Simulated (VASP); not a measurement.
# CaSi3Ir (I4mm) in VASP: relaxation of cell and atoms with PBEsol

Aim: the relaxation of cell and atoms of CaSi3Ir with PBEsol.

Program: VASP 6.6.1. These are calculated values, not measurements. Logs are shortened: lines on timing, memory, paths and dates and some standing lists are left out, and cuts for length are marked.

**1. The structure**

Symmetry: I4mm, No. 107, tetragonal system. The conventional cell has a = 4.189 Å, b = 4.189 Å, c = 9.887 Å, α = 90.00°, β = 90.00°, γ = 90.00°. Around Ca (site symmetry 4mm) lie 12 Si at 3.10 to 3.31 Å and 5 Ir at 3.30 to 3.49 Å. Around Si (site symmetry 4mm) lie 1 Ir at 2.35 Å and 4 Si at 2.57 Å. Si (site symmetry 2mm) has 2 Ir at 2.37 Å and 2 Si at 2.57 Å as nearest neighbours. Ir (site symmetry 4mm) has 5 Si at 2.35 to 2.37 Å as nearest neighbours.

The cell is a database's computed one.

**2. Relaxation of cell and atoms, PBEsol**

The input, INCAR:

```
ALGO     = Normal         # electronic algorithm
EDIFF    = 1E-7           # SCF threshold, eV
EDIFFG   = -0.004         # ionic threshold
ENCUT    = 600            # plane-wave cutoff, eV
GGA      = PS             # functional
IBRION   = 2              # ionic algorithm
ISIF     = 3              # what is computed and relaxed
ISMEAR   = 0              # smearing method
LASPH    = T              # aspherical terms in the spheres
LCHARG   = F              # write CHGCAR
LREAL    = F              # projectors in reciprocal space
LWAVE    = F              # write WAVECAR
NELM     = 80             # most SCF steps
NSW      = 80             # ionic steps
PREC     = Accurate       # precision mode
SIGMA    = 0.1            # smearing width, eV
```

The input, KPOINTS:

```
k-points
0
Gamma
  12 12 12
```

The input, POSCAR:

```
CaSi3Ir
1.0
   -2.0945033000      2.0945033000      4.9432824400
    2.0945033000     -2.0945033000      4.9432824400
    2.0945033000      2.0945033000     -4.9432824400
Ca Si Ir
1 3 1
Direct
    0.9999746500      0.9999746500      0.0000000000
    0.4089519400      0.4089519400      0.0000000000
    0.2590425900      0.7590425900      0.5000000000
    0.7590425900      0.2590425900      0.5000000000
    0.6471182400      0.6471182400      0.0000000000
```

Potentials or basis: VASP PAW PBE potentials, release 64 (Ca_sv, Si, Ir).

Command:

```console
$ cat potpaw_PBE.64/Ca_sv/POTCAR potpaw_PBE.64/Si/POTCAR potpaw_PBE.64/Ir/POTCAR > POTCAR
$ mpirun -np 1 vasp_std > vasp.out
```

OUTCAR:

```text
EDIFF = 1E-7
   EDIFFG = -0.004
   ENCUT = 600
   GGA = PS
   IBRION = 2
   ISIF = 3
   ISMEAR = 0
   LASPH = T
   LREAL = F
   NELM = 80
   NSW = 80
   PREC = Accurate

 ion  position               nearest neighbor table
   1  1.000  1.000  0.000-   2 3.10   2 3.10   2 3.10   2 3.10
   2  0.409  0.409  0.000-   5 2.35   3 2.57   4 2.57   4 2.57   3 2.57   1 3.10   1 3.10   1 3.10
                             1 3.10
   3  0.259  0.759  0.500-   5 2.37   5 2.37   2 2.57   2 2.57   4 2.96   4 2.96   4 2.96   4 2.96

   4  0.759  0.259  0.500-   5 2.37   5 2.37   2 2.57   2 2.57   3 2.96   3 2.96   3 2.96   3 2.96

   5  0.647  0.647  0.000-   2 2.35   4 2.37   3 2.37   3 2.37   4 2.37

  LATTYP: Found a body centered tetragonal cell.
 ALAT       =     4.1890066000
 C/A-ratio  =     2.3601215811

  Lattice vectors:

 A1 = (  -2.0945033000,   2.0945033000,   4.9432824400)
 A2 = (   2.0945033000,  -2.0945033000,   4.9432824400)
 A3 = (   2.0945033000,   2.0945033000,  -4.9432824400)

Analysis of symmetry for initial positions (statically):
=====================================================================
 Subroutine PRICEL returns:
 Original cell was already a primitive cell.

 Routine SETGRP: Setting up the symmetry group for a
 body centered tetragonal supercell.

 Subroutine GETGRP returns: Found  8 space group operations
 (whereof  8 operations were pure point group operations)
 out of a pool of 16 trial point group operations.

The static configuration has the point symmetry C_4v.

Analysis of symmetry for dynamics (positions and initial velocities):
=====================================================================
 Subroutine PRICEL returns:
 Original cell was already a primitive cell.

 Routine SETGRP: Setting up the symmetry group for a
 body centered tetragonal supercell.

 Subroutine GETGRP returns: Found  8 space group operations
 (whereof  8 operations were pure point group operations)
 out of a pool of 16 trial point group operations.

The dynamic configuration has the point symmetry C_4v.

 Subroutine INISYM returns: Found  8 space group operations
 (whereof  8 operations are pure point group operations),
 and found     1 'primitive' translations

----------------------------------------------------------------------------------------

                                     Primitive cell

  volume of cell :      86.7436

  direct lattice vectors                    reciprocal lattice vectors
    -2.094503300  2.094503300  4.943282440     0.000000000  0.238720082  0.101147366
     2.094503300 -2.094503300  4.943282440     0.238720082  0.000000000  0.101147366
     2.094503300  2.094503300 -4.943282440     0.238720082  0.238720082  0.000000000

  length of vectors
     5.762805691  5.762805691  5.762805691     0.259264474  0.259264474  0.337601178

  position of ions in fractional coordinates (direct lattice)
     0.999974650  0.999974650  0.000000000
     0.408951940  0.408951940  0.000000000
     0.259042590  0.759042590  0.500000000
     0.759042590  0.259042590  0.500000000
     0.647118240  0.647118240  0.000000000

  ion indices of the primitive-cell ions
   primitive index   ion index
                 1           1
                 2           2
                 3           3
                 4           4
                 5           5

----------------------------------------------------------------------------------------

 KPOINTS: k-points

Automatic generation of k-mesh.
 Grid dimensions read from file:
 generate k-points for:   12   12   12

 Generating k-lattice:

  Cartesian coordinates                     Fractional coordinates (reciprocal lattice)
     0.000000000  0.019893340  0.008428947     0.083333333 -0.000000000  0.000000000
     0.019893340  0.000000000  0.008428947    -0.000000000  0.083333333  0.000000000
     0.019893340  0.019893340  0.000000000     0.000000000  0.000000000  0.083333333

  Length of vectors
     0.021605373  0.021605373  0.028133431

  Shift w.r.t. Gamma in fractional coordinates (k-lattice)
     0.000000000  0.000000000  0.000000000

 Subroutine IBZKPT returns following result:
 ===========================================

 Found    163 irreducible k-points:

 Following reciprocal coordinates:
            Coordinates               Weight
  0.000000  0.000000  0.000000      1.000000
  0.083333  0.000000 -0.000000      8.000000
  0.166667  0.000000 -0.000000      8.000000
  0.250000  0.000000 -0.000000      8.000000
  0.333333  0.000000 -0.000000      8.000000
  0.416667  0.000000 -0.000000      8.000000
[... 16 lines left out ...]
  0.500000  0.166667 -0.000000     16.000000
 -0.416667  0.166667  0.000000     16.000000
 [... further k-points ...]
   k-points           NKPTS =    163   k-points in BZ     NKDIM =    163   number of bands    NBANDS=     19
   number of dos      NEDOS =    301   number of ions     NIONS =      5
   total plane-waves  NPLWV = 110592
   dimension x,y,z NGX =    48 NGY =   48 NGZ =   48
   dimension x,y,z NGXF=    96 NGYF=   96 NGZF=   96
   ions per type =               1   3   1
   NGX,Y,Z   is equivalent  to a cutoff of  13.85, 13.85, 13.85 a.u.
   NGXF,Y,Z  is equivalent  to a cutoff of  27.69, 27.69, 27.69 a.u.
 SYSTEM =  unknown system
   PREC   = accura    normal or accurate (medium, high low for compatibility)
   ISTART =      0    job   : 0-new  1-cont  2-samecut
   ICHARG =      2    charge: 1-file 2-atom 10-const
   ISPIN  =      1    spin polarized calculation?
   LNONCOLLINEAR =      F non collinear calculations
   LSORBIT =      F    spin-orbit coupling
   LASPH  =      T    aspherical Exc in radial PAW
   ENCUT  =  600.0 eV  44.10 Ry    6.64 a.u.  11.51 11.51 11.51*2*pi/ulx,y,z
   NELM   =     80;   NELMIN=  2; NELMDL= -5     # of ELM steps
   EDIFF  = 0.1E-06   stopping-criterion for ELM
   LREAL  =      F    real-space projection
   EDIFFG = -.4E-02   stopping-criterion for IOM
   NSW    =     80    number of steps for IOM
   IBRION =      2    ionic relax: 0-MD 1-quasi-New 2-CG
   NFREE  =      1    steps in history (QN), initial steepest desc. (CG)
   ISIF   =      3    stress and relaxation
   ISYM   =      2    0-nonsym 1-usesym 2-fastsym
   POTIM  = 0.5000    time-step for ionic-motion
   TEBEG  =    0.0;   TEEND  =   0.0 temperature during run
   PSTRESS=    0.0 pullay stress
   NELECT =      31.0000    total number of electrons
   NUPDOWN=      -1.0000    fix difference up-down
   EMIN   =  10.00;   EMAX   =-10.00  energy-range for DOS
   EFERMI =   0.00;   METHOD = LEGACY
   ISMEAR =     0;   SIGMA  =   0.10  broadening in eV -4-tet -1-fermi 0-gaus
   EFERMI_NEDOS =   21; number of points for ismear=-14 and -15
   IALGO  =     38    algorithm
   IMIX   =      4    mixing-type and parameters
     AMIX     =   0.40;   BMIX     =  1.00
     AMIX_MAG =   1.60;   BMIX_MAG =  1.00
  volume/ion in A,a.u.               =      17.35       117.07
  Fermi-wavevector in a.u.,A,eV,Ry     =   1.161759  2.195407 18.363580  1.349685
  Thomas-Fermi vector in A             =   2.298328
   LORBIT       =      0    0 simple, 1 ext, 2 COOP (PROOUT), +10 PAW based schemes
   GGA     = PS    functional components
   LHFCALC =     F    Hartree Fock is set to
   AEXX    =    0.0000 exact exchange contribution
   IVDW    =     0    specifies the selected vdW correction
   LEPSILON=     F    determine dielectric tensor
   LRPA    =     F    only Hartree local field effects (RPA)
 conjugate gradient relaxation of ions
 non-spin polarized calculation
 Gauss-broadening in eV      SIGMA  =   0.10
  energy-cutoff  :      600.00
  volume of cell :       86.74
 maximum number of plane-waves:      2967
 NGX is ok and might be reduce to    48
   NGX = 23   NGY = 23   NGZ = 23

--------------------------------------- Ionic step        1  -------------------------------------------

 number of electron      31.0000000 magnetization

 Free energy of the ion-electron system (eV)
  ---------------------------------------------------
  ext. energy  EPLUGINS =         0.00000000
  ---------------------------------------------------
  free energy    TOTEN  =       -32.62802333 eV

  energy without entropy =      -32.61881516  energy(sigma->0) =      -32.62341925

------------------------ aborting loop because EDIFF is reached ----------------------------------------

  FORCE on cell =-STRESS in cart. coord.  units (eV):
  Direction    XX          YY          ZZ          XY          YZ          ZX
  --------------------------------------------------------------------------------------
  -------------------------------------------------------------------------------------
  Total       -0.6714384     -0.6714384     -0.9251974      0.0000000      0.0000000      0.0000000
  in kB      -12.4016442    -12.4016442    -17.0886382      0.0000000      0.0000000      0.0000000
  external PRESSURE =     -13.9639756 kB  Pullay stress =       0.0000000 kB
[... 180 lines left out ...]
  energy  without entropy=      -32.6235657453  energy(sigma->0) =      -32.62814292

--------------------------------------- Ionic step        6  -------------------------------------------

 number of electron      31.0000000 magnetization

 Free energy of the ion-electron system (eV)
  ---------------------------------------------------
  ext. energy  EPLUGINS =         0.00000000
  ---------------------------------------------------
  free energy    TOTEN  =       -32.63276086 eV

  energy without entropy =      -32.62363606  energy(sigma->0) =      -32.62819846

 E-fermi :   7.3420     XC(G=0): -11.0186

 val. band max:        7.3386487553   @ k =   0.5000   0.1667  -0.0000
 cond. band min:       7.3448047204   @ k =  -0.1667   0.1667   0.1667
 fundamental gap:      0.0061559651
 Fermi energy:         7.3419944290

 k-point     1 :       0.0000    0.0000    0.0000
  band No.  band energies     occupation
      1     -32.7934      2.00000
      2     -13.9944      2.00000
      3     -13.9096      2.00000
      4     -13.9096      2.00000
      5      -4.6860      2.00000
      6       0.6721      2.00000
[... 11 lines left out ...]
     18       8.2145      0.00000
     19      10.4383      0.00000
[... 489 lines left out ...]
      3     -13.9659      2.00000
      4     -13.9189      2.00000
      5      -3.0923      2.00000
      6      -1.4498      2.00000
[... 11 lines left out ...]
     18      10.2106      0.00000
     19      10.7203      0.00000

 [... further k-points ...]

------------------------ aborting loop because EDIFF is reached ----------------------------------------

  FORCE on cell =-STRESS in cart. coord.  units (eV):
  Direction    XX          YY          ZZ          XY          YZ          ZX
  --------------------------------------------------------------------------------------
  -------------------------------------------------------------------------------------
  Total       -0.0094975     -0.0094975      0.0087730      0.0000000      0.0000000      0.0000000
  in kB       -0.1774918     -0.1774918      0.1639519      0.0000000      0.0000000      0.0000000
  external PRESSURE =      -0.0636772 kB  Pullay stress =       0.0000000 kB
[... 20 lines left out ...]
  FREE ENERGIE OF THE ION-ELECTRON SYSTEM (eV)
  ---------------------------------------------------
  free  energy   TOTEN  =       -32.6327608571 eV

  energy  without entropy=      -32.6236360571  energy(sigma->0) =      -32.62819846

 reached required accuracy - stopping structural energy minimisation
```

Wall time 25 min (1 thread of Intel Xeon Platinum 8375C at 2.90GHz (Ice Lake), shared host); peak memory 0.62 GiB.

What came out:

```yaml
Free_energy: -32.6328 eV
Relaxed_volume: 17.15 Å³/atom
Relaxed_cell: a = 5.738 Å, b = 5.738 Å, c = 5.738 Å, α = 137.34°, β = 137.34°, γ = 61.92°
Space_group_after_relaxing_to_0.05_Å: I4mm (No. 107)
Energy_gained_by_relaxing: 0.9 meV/atom
Ionic_steps: 6
Pressure_after_relaxing: 0.0 GPa
Band_gap_on_the_k_mesh: none (metal or under the smearing width)
```

Forces in eV/Å, atoms in the order of the input:
```
Ca   0.000  0.000  0.000
Si   0.000  0.000 -0.002
Si   0.000  0.000  0.001
Si   0.000  0.000  0.001
Ir   0.000  0.000  0.001
```

Step by step:
```csv
step,energy change (eV),largest force (eV/Å),pressure (GPa),volume (Å³)
1,0.0000,0.0591,-1.40,86.74
2,-0.0005,0.0885,1.42,84.86
3,-0.0045,0.0610,0.02,85.77
4,-0.0047,0.0280,-0.01,85.75
5,-0.0047,0.0283,-0.01,85.75
6,-0.0047,0.0023,-0.01,85.73
```

Final structure:
```
Ca Si Ir
1.0
    -2.08713    2.08713    4.92021
     2.08713   -2.08713    4.92021
     2.08713    2.08713   -4.92021
Ca Si Ir
1 3 1
Direct
  0.99986 0.99986 0.00000
  0.40884 0.40884 0.00000
  0.25936 0.75936 0.50000
  0.75936 0.25936 0.50000
  0.64671 0.64671 0.00000
```

Levels at points of the mesh, in eV from the Fermi level:
```csv
k point,band 14,band 15,band 16,band 17,band 18,band 19
"(0.00, 0.00, 0.00)",-1.16,-1.16,0.64,0.64,0.87,3.10
"(0.50, 0.00, 0.00)",-1.54,-0.75,0.05,0.79,2.65,3.02
"(0.50, 0.50, 0.00)",-2.04,-1.89,-1.61,2.52,3.99,4.09
"(0.50, 0.50, 0.50)",-1.50,-0.32,2.01,2.01,2.60,2.76
```

Caveat: the PAW data sets were made with another functional, which shifts forces and pressure a little. The run has no spin-orbit coupling, so splittings on Ir are missing.
